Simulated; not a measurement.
Crystal: SiO2.

```
CELL_PARAMETERS angstrom
4.91497 0.00000 0.00000
-2.45748 4.25649 0.00000
0.00000 0.00000 5.43130
ATOMIC_POSITIONS crystal
Si 0.46891 0.00000 0.33333
Si 0.00000 0.46891 0.66667
Si 0.53109 0.53109 0.00000
O 0.85583 0.58661 0.88178
O 0.73078 0.14417 0.54844
O 0.41339 0.26922 0.21511
O 0.14417 0.73078 0.45156
O 0.58661 0.85583 0.11822
O 0.26922 0.41339 0.78489
```

The cell comes from a database or a generator and needn't be the stable form of this composition.

Base run:

```yaml
Program: an electronic-structure code
Functional: r2SCAN
Potentials_or_basis: all-electron LAPW, scalar-relativistic
Cutoff: 510 eV (chosen from the basis error)
Basis_error_allowed: 0.002 eV/atom
k_mesh: 6 × 6 × 5
Occupations: fermi-dirac, width 0.05 eV
Spin: no spin polarisation
```

Its results: band gap on the k mesh 6.61 eV, indirect (least direct gap 6.91 eV); pressure 0.0 GPa; largest force 0.020 eV/Å.

**Question.** The run is repeated on the same cell with these changes: functional from r2SCAN to PBEsol. What comes out?

**Answer.** Band gap on the k mesh 5.84 eV, indirect (least direct gap 6.15 eV); pressure 2.5 GPa; largest force 0.176 eV/Å.

r2SCAN gives the wider gap, since meta-GGAs in the generalised Kohn-Sham scheme recover part of the derivative discontinuity.

Wall-clock times with 9 atoms in the input: PBEsol band structure, 40 s; r2SCAN band structure, 41 s. They ran on 8 threads of AMD EPYC 7R13 (Zen 3). Launch command: `dft run input.yaml --threads 8 --pin off --max-ram 24576MiB --backend cpu --events-out ev --progress --plain --runs-dir out`. This isn't a like-for-like benchmark. The hosts were shared, so the times are rough. The program was a development build.
